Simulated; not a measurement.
## Li$_{3}$Bi: input, output and frames of a trajectory

Theory: DFT PBEsol, scalar-relativistic, plane waves, PAW. Cutoff 420 eV, shifted (0.5, 0.5, 0.5 steps) 2×2×2 k-points, Fermi–Dirac smearing of 0.069 eV. The mesh is coarse. Spin–orbit coupling is left out, which can shift energies with elements as heavy as these. No spin polarisation.

16 atoms, starting at 1.02 times the perfect crystal's volume (space group Fm-3m, the cell as given, not relaxed at this level); Langevin thermostat at 800 K (friction 0.005 fs⁻¹), fixed cell; 53 steps of 0.75 fs. The run is short and not equilibrated.

The run converged.

Command:
```bash
dft run input.yaml --threads 4 --pin off --max-ram 5120MiB --backend cpu --events-out ev --progress --plain --runs-dir out
```

Input:
```yaml
crystal:
  lattice:
    - [6.7353048983, 0.0, 0.0]
    - [0.0, -6.7353048983, 0.0]
    - [0.0, 0.0, -6.7353048983]
  atoms:
    - { symbol: Li, position: [0.75, 0.75, 0.75] }
    - { symbol: Li, position: [0.25, 0.25, 0.75] }
    - { symbol: Li, position: [0.25, 0.75, 0.25] }
    - { symbol: Li, position: [0.75, 0.25, 0.25] }
    - { symbol: Li, position: [0.5, 0.0, 0.0] }
    - { symbol: Li, position: [0.0, 0.5, 0.0] }
    - { symbol: Li, position: [0.0, 0.0, 0.5] }
    - { symbol: Li, position: [0.5, 0.5, 0.5] }
    - { symbol: Li, position: [0.25, 0.25, 0.25] }
    - { symbol: Li, position: [0.75, 0.75, 0.25] }
    - { symbol: Li, position: [0.75, 0.25, 0.75] }
    - { symbol: Li, position: [0.25, 0.75, 0.75] }
    - { symbol: Bi, position: [0.0, 0.5, 0.5] }
    - { symbol: Bi, position: [0.5, 0.0, 0.5] }
    - { symbol: Bi, position: [0.5, 0.5, 0.0] }
    - { symbol: Bi, position: [0.0, 0.0, 0.0] }
basis:
  ecutwfc: 420
kpoints:
  mp_grid: { grid: [2, 2, 2], shift: [0.5, 0.5, 0.5] }
hamiltonian:
  xc: pbesol
scf:
  occupations: { method: fermi_dirac, width: 0.0689 }
  lower_state_search: "off"
  convergence: { dr2_threshold: 1.0e-07 }
output:
  forces: true
  stress: true
md:
  timestep: 0.75
  n_steps: 53
  ensemble: nvt_langevin
  temperature: 800.0
  initial_velocities: maxwell_boltzmann
  seed: 52845
  friction: 0.005
```

Output (its end):
```
...
md step    53: t =    39.75 fs T =   360.0 K  F+E_penalty+E_count = -51411.97908593 eV  E_kin = 0.744639 eV  P_inst = 0.3088 GPa (5 SCF iters)
SCF converged after 5 iterations
Free energy (F): -51411.979086 eV
Harris-Foulkes:  -51411.979086 eV  (|F-HF|=8.75e-9)
Internal energy: -51411.979048 eV  (E = F + TS)
E sigma→0 (E₀):  -51411.979067 eV
Entropy (-TS):   -0.000038 eV (-0.002 meV/atom)
Fermi energy:    6.247665 eV
--- Per-component energies (eV) ---
  E_band       = -1548.358399
  E_kinetic    = 1483.499037
  E_local      = -8337.318497  (includes V_loc(G=0)·N_el)
  E_nonlocal   = 1839.194012
  E_hartree    = 2750.475411
  E_xc         = -726.691162
  E_vxc        = -740.879210  (∫ρ·V_xc dr)
  E_paw        = -42277.793350  (= ΣΔE_a)
  E_vpaw       = -1293.802756  (= ΣTr[D̂ρ^β])
  E_aug_tail   = -0.001707  (compensation charges beyond the density's cutoff)
  E_ewald      = -6143.701801
  E_core_change = 0.359009  (= ΣΔE_core)
  E_smearing   = -0.000038  (= −TS)
  E_closure    = -0.000000  (closes the sum)
  Σ components = -51411.979086   (vs F -51411.979086, Δ=0.00e0)
--- Forces (eV/Å), atoms counted from 1 ---
  atom   1  Li    -0.14004895    -0.19619641     0.25389235
  atom   2  Li    -0.43974008     0.39373483     0.25381399
  atom   3  Li    -0.33608371     0.21612581    -0.08901363
  atom   4  Li     0.05403877    -0.02900426     0.09676023
  atom   5  Li     0.21681117     0.00301727     0.16401072
  atom   6  Li     0.05668209     0.39590104    -0.07817307
  atom   7  Li     0.10704314     0.46693149    -0.19089182
  atom   8  Li    -0.13682017    -0.20840334    -0.18742046
  atom   9  Li    -0.39667077     0.00742909    -0.17805676
  atom  10  Li     0.33219939    -0.34698605    -0.18258684
  atom  11  Li    -0.62967137    -0.00814142    -0.15029644
  atom  12  Li     0.00523844     0.11014706     0.16011783
  atom  13  Bi     0.33568784    -0.02817346     0.24834239
  atom  14  Bi     0.23506513    -0.65493012    -0.43989820
  atom  15  Bi     0.15853906    -0.16367658     0.45415746
  atom  16  Bi     0.57773918     0.04222448    -0.13476855
  max |Σ_I F_I| component: 1.08e-5 eV/Å
--- Stress (GPa, compression-positive) ---
       -0.272989      -0.153633       0.257782
       -0.153633       0.215902      -0.031443
        0.257782      -0.031443       0.202595
  P = ⅓ Tr σ = 0.0485 GPa (0.485 kbar)
--- MD trajectory: 53 steps, t = 0.0 → 39.8 fs ---
  final state: T = 360.0 K   F+E_penalty+E_count = -51411.97908593 eV   E_kin = 0.744639 eV
```

Frames along the run (Å, eV/Å; dE is the potential energy from the first frame):

```xyz
16
Lattice="6.735 0.000 0.000 0.000 -6.735 0.000 0.000 0.000 -6.735" Properties=species:S:1:pos:R:3:forces:R:3 pbc="T T T" time_fs=0.00 dE_eV=0.0000 T_K=750
Li    5.051   -5.051   -5.051    0.000    0.000    0.000
Li    1.684   -1.684   -5.051    0.000    0.000    0.000
Li    1.684   -5.051   -1.684    0.000    0.000    0.000
Li    5.051   -1.684   -1.684    0.000    0.000    0.000
Li    3.368    0.000    0.000    0.000    0.000    0.000
Li    0.000   -3.368    0.000    0.000    0.000    0.000
Li    0.000    0.000   -3.368    0.000    0.000    0.000
Li    3.368   -3.368   -3.368    0.000    0.000    0.000
Li    1.684   -1.684   -1.684    0.000    0.000    0.000
Li    5.051   -5.051   -1.684    0.000    0.000    0.000
Li    5.051   -1.684   -5.051    0.000    0.000    0.000
Li    1.684   -5.051   -5.051    0.000    0.000    0.000
Bi    0.000   -3.368   -3.368    0.000    0.000    0.000
Bi    3.368    0.000   -3.368    0.000    0.000    0.000
Bi    3.368   -3.368    0.000    0.000    0.000    0.000
Bi    0.000    0.000    0.000    0.000    0.000    0.000
16
Lattice="6.735 0.000 0.000 0.000 -6.735 0.000 0.000 0.000 -6.735" Properties=species:S:1:pos:R:3:forces:R:3 pbc="T T T" time_fs=3.00 dE_eV=0.0256 T_K=780
Li    5.068   -5.032   -5.079   -0.030   -0.062    0.082
Li    1.730   -1.732   -5.075   -0.079    0.090    0.040
Li    1.704   -5.094   -1.676   -0.065    0.098   -0.037
Li    5.060   -1.694   -1.684    0.001    0.019    0.041
Li    3.353    0.016   -0.028    0.043   -0.041    0.044
Li    0.005   -3.410    0.012    0.032    0.023   -0.037
Li    0.008   -0.072   -3.333   -0.007    0.075   -0.028
Li    3.410   -3.338   -3.346   -0.032   -0.035   -0.025
Li    1.698   -1.674   -1.702   -0.031   -0.054    0.058
Li    5.010   -5.033   -1.679    0.112   -0.048   -0.028
Li    5.110   -1.683   -5.035   -0.110    0.010   -0.064
Li    1.695   -5.087   -5.025   -0.022    0.056   -0.021
Bi    0.000   -3.370   -3.369    0.048   -0.021    0.027
Bi    3.368    0.007   -3.358    0.069   -0.079   -0.060
Bi    3.368   -3.370   -0.009    0.013   -0.006    0.023
Bi   -0.007    0.003   -0.002    0.058   -0.024   -0.015
16
Lattice="6.735 0.000 0.000 0.000 -6.735 0.000 0.000 0.000 -6.735" Properties=species:S:1:pos:R:3:forces:R:3 pbc="T T T" time_fs=6.00 dE_eV=0.0983 T_K=736
Li    5.083   -5.015   -5.107   -0.066   -0.113    0.165
Li    1.775   -1.770   -5.093   -0.161    0.161    0.081
Li    1.720   -5.133   -1.668   -0.122    0.191   -0.071
Li    5.071   -1.704   -1.684   -0.006    0.038    0.087
Li    3.335    0.030   -0.051    0.090   -0.080    0.080
Li    0.012   -3.457    0.022    0.062    0.054   -0.067
Li    0.023   -0.144   -3.298   -0.011    0.157   -0.054
Li    3.445   -3.305   -3.323   -0.058   -0.067   -0.056
Li    1.707   -1.671   -1.714   -0.045   -0.097    0.110
Li    4.972   -5.011   -1.674    0.213   -0.106   -0.057
Li    5.170   -1.678   -5.013   -0.222    0.013   -0.136
Li    1.705   -5.123   -5.001   -0.044    0.111   -0.039
Bi    0.000   -3.373   -3.369    0.101   -0.046    0.052
Bi    3.370    0.013   -3.348    0.132   -0.157   -0.105
Bi    3.370   -3.372   -0.018    0.020   -0.013    0.044
Bi   -0.015    0.007   -0.003    0.118   -0.045   -0.034
16
Lattice="6.735 0.000 0.000 0.000 -6.735 0.000 0.000 0.000 -6.735" Properties=species:S:1:pos:R:3:forces:R:3 pbc="T T T" time_fs=9.00 dE_eV=0.2152 T_K=753
Li    5.095   -4.996   -5.127   -0.098   -0.160    0.228
Li    1.821   -1.797   -5.107   -0.246    0.210    0.119
Li    1.740   -5.174   -1.662   -0.197    0.290   -0.091
Li    5.082   -1.711   -1.684   -0.015    0.044    0.135
Li    3.316    0.041   -0.075    0.141   -0.112    0.118
Li    0.017   -3.503    0.030    0.099    0.084   -0.091
Li    0.037   -0.213   -3.257   -0.009    0.244   -0.079
Li    3.476   -3.275   -3.298   -0.081   -0.087   -0.093
Li    1.717   -1.672   -1.722   -0.057   -0.139    0.158
Li    4.932   -4.985   -1.671    0.324   -0.174   -0.083
Li    5.231   -1.662   -4.997   -0.327   -0.009   -0.190
Li    1.719   -5.163   -4.970   -0.090    0.180   -0.082
Bi    0.002   -3.375   -3.370    0.148   -0.069    0.075
Bi    3.373    0.019   -3.338    0.204   -0.246   -0.134
Bi    3.372   -3.375   -0.029    0.020   -0.014    0.071
Bi   -0.025    0.010   -0.003    0.185   -0.044   -0.060
16
Lattice="6.735 0.000 0.000 0.000 -6.735 0.000 0.000 0.000 -6.735" Properties=species:S:1:pos:R:3:forces:R:3 pbc="T T T" time_fs=12.00 dE_eV=0.3662 T_K=668
Li    5.106   -4.971   -5.138   -0.131   -0.215    0.268
Li    1.864   -1.817   -5.122   -0.324    0.246    0.164
Li    1.761   -5.208   -1.655   -0.273    0.375   -0.111
Li    5.094   -1.716   -1.683   -0.030    0.054    0.183
Li    3.298    0.048   -0.096    0.197   -0.134    0.152
Li    0.020   -3.547    0.028    0.140    0.115   -0.104
Li    0.052   -0.279   -3.217   -0.002    0.335   -0.104
Li    3.505   -3.243   -3.272   -0.106   -0.099   -0.136
Li    1.726   -1.674   -1.727   -0.059   -0.172    0.202
Li    4.902   -4.950   -1.670    0.410   -0.270   -0.111
Li    5.293   -1.650   -4.987   -0.433   -0.024   -0.226
Li    1.734   -5.201   -4.938   -0.148    0.248   -0.133
Bi    0.002   -3.378   -3.371    0.204   -0.087    0.101
Bi    3.375    0.025   -3.328    0.288   -0.339   -0.149
Bi    3.374   -3.377   -0.038    0.014   -0.009    0.096
Bi   -0.035    0.013   -0.004    0.253   -0.025   -0.090
16
Lattice="6.735 0.000 0.000 0.000 -6.735 0.000 0.000 0.000 -6.735" Properties=species:S:1:pos:R:3:forces:R:3 pbc="T T T" time_fs=15.00 dE_eV=0.5315 T_K=519
Li    5.111   -4.947   -5.143   -0.154   -0.264    0.293
Li    1.903   -1.835   -5.138   -0.401    0.292    0.218
Li    1.782   -5.230   -1.653   -0.354    0.438   -0.120
Li    5.105   -1.723   -1.680   -0.044    0.074    0.226
Li    3.281    0.058   -0.113    0.247   -0.155    0.181
Li    0.027   -3.584    0.020    0.171    0.140   -0.111
Li    0.066   -0.338   -3.175    0.006    0.418   -0.132
Li    3.532   -3.204   -3.247   -0.126   -0.119   -0.180
Li    1.741   -1.679   -1.727   -0.072   -0.194    0.234
Li    4.877   -4.920   -1.665    0.487   -0.359   -0.150
Li    5.349   -1.644   -4.980   -0.519   -0.021   -0.254
Li    1.739   -5.235   -4.918   -0.188    0.302   -0.160
Bi    0.001   -3.381   -3.372    0.259   -0.107    0.135
Bi    3.377    0.031   -3.317    0.364   -0.428   -0.175
Bi    3.376   -3.378   -0.047    0.010   -0.012    0.118
Bi   -0.043    0.015   -0.003    0.313   -0.006   -0.124
16
Lattice="6.735 0.000 0.000 0.000 -6.735 0.000 0.000 0.000 -6.735" Properties=species:S:1:pos:R:3:forces:R:3 pbc="T T T" time_fs=18.00 dE_eV=0.6857 T_K=416
Li    5.116   -4.928   -5.141   -0.176   -0.304    0.298
Li    1.935   -1.858   -5.151   -0.466    0.347    0.273
Li    1.795   -5.238   -1.661   -0.413    0.468   -0.106
Li    5.120   -1.729   -1.675   -0.071    0.082    0.268
Li    3.272    0.066   -0.121    0.280   -0.162    0.196
Li    0.033   -3.617    0.010    0.191    0.161   -0.117
Li    0.070   -0.386   -3.137    0.027    0.494   -0.157
Li    3.554   -3.168   -3.227   -0.142   -0.133   -0.212
Li    1.759   -1.676   -1.721   -0.093   -0.217    0.249
Li    4.855   -4.896   -1.665    0.553   -0.433   -0.181
Li    5.396   -1.643   -4.971   -0.588   -0.006   -0.293
Li    1.738   -5.267   -4.907   -0.216    0.341   -0.170
Bi    0.001   -3.384   -3.374    0.311   -0.131    0.176
Bi    3.377    0.037   -3.306    0.430   -0.503   -0.212
Bi    3.377   -3.380   -0.055    0.017   -0.019    0.134
Bi   -0.050    0.017   -0.004    0.357    0.014   -0.148
16
Lattice="6.735 0.000 0.000 0.000 -6.735 0.000 0.000 0.000 -6.735" Properties=species:S:1:pos:R:3:forces:R:3 pbc="T T T" time_fs=21.75 dE_eV=0.8360 T_K=346
Li    5.120   -4.917   -5.139   -0.203   -0.328    0.310
Li    1.956   -1.884   -5.166   -0.510    0.406    0.339
Li    1.809   -5.232   -1.681   -0.469    0.468   -0.073
Li    5.144   -1.728   -1.659   -0.111    0.072    0.294
Li    3.269    0.074   -0.124    0.298   -0.156    0.201
Li    0.045   -3.657    0.003    0.206    0.182   -0.125
Li    0.076   -0.438   -3.108    0.062    0.566   -0.176
Li    3.582   -3.125   -3.199   -0.154   -0.144   -0.252
Li    1.788   -1.675   -1.701   -0.148   -0.221    0.230
Li    4.841   -4.879   -1.665    0.603   -0.494   -0.214
Li    5.445   -1.657   -4.968   -0.659    0.034   -0.331
Li    1.741   -5.295   -4.902   -0.242    0.367   -0.164
Bi    0.001   -3.388   -3.375    0.368   -0.164    0.225
Bi    3.378    0.041   -3.292    0.494   -0.586   -0.263
Bi    3.377   -3.384   -0.065    0.047   -0.036    0.159
Bi   -0.058    0.018   -0.006    0.417    0.034   -0.159
16
Lattice="6.735 0.000 0.000 0.000 -6.735 0.000 0.000 0.000 -6.735" Properties=species:S:1:pos:R:3:forces:R:3 pbc="T T T" time_fs=24.75 dE_eV=0.9194 T_K=272
Li    5.120   -4.917   -5.143   -0.216   -0.334    0.330
Li    1.968   -1.904   -5.177   -0.534    0.445    0.393
Li    1.821   -5.233   -1.696   -0.512    0.483   -0.041
Li    5.151   -1.729   -1.645   -0.106    0.073    0.295
Li    3.267    0.072   -0.124    0.308   -0.139    0.206
Li    0.057   -3.684    0.006    0.210    0.198   -0.138
Li    0.084   -0.468   -3.093    0.084    0.593   -0.177
Li    3.608   -3.097   -3.183   -0.164   -0.161   -0.277
Li    1.815   -1.679   -1.679   -0.210   -0.207    0.187
Li    4.846   -4.876   -1.665    0.603   -0.514   -0.229
Li    5.474   -1.668   -4.969   -0.700    0.067   -0.353
Li    1.736   -5.299   -4.904   -0.225    0.347   -0.136
Bi   -0.001   -3.391   -3.377    0.404   -0.187    0.261
Bi    3.380    0.044   -3.281    0.516   -0.635   -0.328
Bi    3.378   -3.388   -0.072    0.077   -0.068    0.171
Bi   -0.065    0.018   -0.008    0.464    0.040   -0.164
16
Lattice="6.735 0.000 0.000 0.000 -6.735 0.000 0.000 0.000 -6.735" Properties=species:S:1:pos:R:3:forces:R:3 pbc="T T T" time_fs=27.75 dE_eV=0.9579 T_K=254
Li    5.122   -4.926   -5.145   -0.232   -0.321    0.351
Li    1.979   -1.919   -5.186   -0.558    0.477    0.443
Li    1.821   -5.228   -1.708   -0.516    0.479   -0.029
Li    5.144   -1.729   -1.623   -0.075    0.073    0.269
Li    3.263    0.072   -0.119    0.309   -0.113    0.205
Li    0.071   -3.713    0.011    0.202    0.228   -0.147
Li    0.091   -0.489   -3.076    0.095    0.596   -0.178
Li    3.630   -3.076   -3.175   -0.170   -0.179   -0.288
Li    1.837   -1.684   -1.653   -0.262   -0.190    0.126
Li    4.859   -4.881   -1.662    0.579   -0.509   -0.240
Li    5.492   -1.673   -4.974   -0.717    0.077   -0.348
Li    1.727   -5.289   -4.909   -0.186    0.299   -0.088
Bi   -0.003   -3.394   -3.379    0.419   -0.186    0.287
Bi    3.382    0.046   -3.270    0.498   -0.657   -0.384
Bi    3.379   -3.393   -0.078    0.107   -0.114    0.189
Bi   -0.071    0.018   -0.010    0.507    0.039   -0.168
16
Lattice="6.735 0.000 0.000 0.000 -6.735 0.000 0.000 0.000 -6.735" Properties=species:S:1:pos:R:3:forces:R:3 pbc="T T T" time_fs=30.75 dE_eV=0.9463 T_K=258
Li    5.117   -4.938   -5.137   -0.234   -0.301    0.350
Li    1.980   -1.926   -5.178   -0.549    0.473    0.436
Li    1.816   -5.218   -1.714   -0.491    0.449   -0.037
Li    5.135   -1.723   -1.602   -0.048    0.053    0.237
Li    3.267    0.067   -0.116    0.301   -0.085    0.202
Li    0.087   -3.747    0.011    0.177    0.269   -0.142
Li    0.095   -0.502   -3.061    0.104    0.584   -0.179
Li    3.647   -3.059   -3.176   -0.171   -0.196   -0.278
Li    1.851   -1.694   -1.621   -0.304   -0.157    0.051
Li    4.877   -4.891   -1.664    0.534   -0.480   -0.237
Li    5.499   -1.677   -4.983   -0.714    0.072   -0.326
Li    1.713   -5.281   -4.926   -0.131    0.251   -0.019
Bi   -0.006   -3.397   -3.381    0.421   -0.167    0.301
Bi    3.384    0.048   -3.260    0.446   -0.664   -0.422
Bi    3.380   -3.399   -0.082    0.123   -0.137    0.231
Bi   -0.078    0.018   -0.011    0.536    0.036   -0.168
16
Lattice="6.735 0.000 0.000 0.000 -6.735 0.000 0.000 0.000 -6.735" Properties=species:S:1:pos:R:3:forces:R:3 pbc="T T T" time_fs=33.75 dE_eV=0.8980 T_K=258
Li    5.106   -4.957   -5.121   -0.221   -0.271    0.328
Li    1.974   -1.926   -5.155   -0.517    0.442    0.379
Li    1.808   -5.199   -1.718   -0.450    0.398   -0.054
Li    5.122   -1.714   -1.587   -0.021    0.019    0.207
Li    3.271    0.057   -0.118    0.285   -0.053    0.203
Li    0.098   -3.784    0.013    0.142    0.323   -0.130
Li    0.091   -0.501   -3.046    0.112    0.553   -0.183
Li    3.659   -3.050   -3.184   -0.167   -0.207   -0.253
Li    1.859   -1.705   -1.589   -0.345   -0.122   -0.030
Li    4.898   -4.905   -1.667    0.478   -0.434   -0.226
Li    5.497   -1.678   -4.996   -0.693    0.050   -0.285
Li    1.701   -5.269   -4.946   -0.074    0.201    0.048
Bi   -0.008   -3.399   -3.381    0.408   -0.133    0.300
Bi    3.386    0.051   -3.250    0.381   -0.660   -0.441
Bi    3.381   -3.406   -0.085    0.127   -0.141    0.299
Bi   -0.084    0.018   -0.013    0.556    0.035   -0.161
16
Lattice="6.735 0.000 0.000 0.000 -6.735 0.000 0.000 0.000 -6.735" Properties=species:S:1:pos:R:3:forces:R:3 pbc="T T T" time_fs=36.75 dE_eV=0.8363 T_K=306
Li    5.088   -4.982   -5.099   -0.188   -0.236    0.297
Li    1.964   -1.926   -5.130   -0.480    0.415    0.314
Li    1.800   -5.168   -1.724   -0.404    0.319   -0.069
Li    5.100   -1.703   -1.565    0.016   -0.012    0.158
Li    3.281    0.053   -0.115    0.253   -0.024    0.191
Li    0.103   -3.815    0.014    0.105    0.369   -0.108
Li    0.083   -0.497   -3.032    0.115    0.519   -0.185
Li    3.666   -3.047   -3.196   -0.155   -0.210   -0.223
Li    1.861   -1.721   -1.559   -0.374   -0.069   -0.103
Li    4.924   -4.918   -1.672    0.410   -0.395   -0.210
Li    5.491   -1.681   -5.013   -0.667    0.025   -0.232
Li    1.691   -5.254   -4.962   -0.029    0.153    0.101
Bi   -0.009   -3.401   -3.381    0.377   -0.088    0.286
Bi    3.386    0.053   -3.241    0.317   -0.655   -0.445
Bi    3.382   -3.413   -0.089    0.136   -0.147    0.375
Bi   -0.087    0.017   -0.015    0.568    0.038   -0.148
16
Lattice="6.735 0.000 0.000 0.000 -6.735 0.000 0.000 0.000 -6.735" Properties=species:S:1:pos:R:3:forces:R:3 pbc="T T T" time_fs=39.75 dE_eV=0.7637 T_K=360
Li    5.066   -5.011   -5.075   -0.140   -0.196    0.254
Li    1.948   -1.925   -5.109   -0.440    0.394    0.254
Li    1.785   -5.130   -1.730   -0.336    0.216   -0.089
Li    5.079   -1.697   -1.544    0.054   -0.029    0.097
Li    3.289    0.044   -0.108    0.217    0.003    0.164
Li    0.106   -3.836    0.015    0.057    0.396   -0.078
Li    0.079   -0.485   -3.021    0.107    0.467   -0.191
Li    3.667   -3.047   -3.213   -0.137   -0.208   -0.187
Li    1.855   -1.746   -1.531   -0.397    0.007   -0.178
Li    4.952   -4.935   -1.681    0.332   -0.347   -0.183
Li    5.477   -1.683   -5.039   -0.630   -0.008   -0.150
Li    1.686   -5.240   -4.984    0.005    0.110    0.160
Bi   -0.011   -3.405   -3.380    0.336   -0.028    0.248
Bi    3.385    0.056   -3.231    0.235   -0.655   -0.440
Bi    3.382   -3.420   -0.093    0.159   -0.164    0.454
Bi   -0.090    0.016   -0.018    0.578    0.042   -0.135
```

Wall times with 16 atoms in the input: PBEsol single point, 1.6 s; PBEsol dynamics run, 50 s. They ran on 4 threads (processor not recorded). Each time covers all that its run computed. The program was a development build.
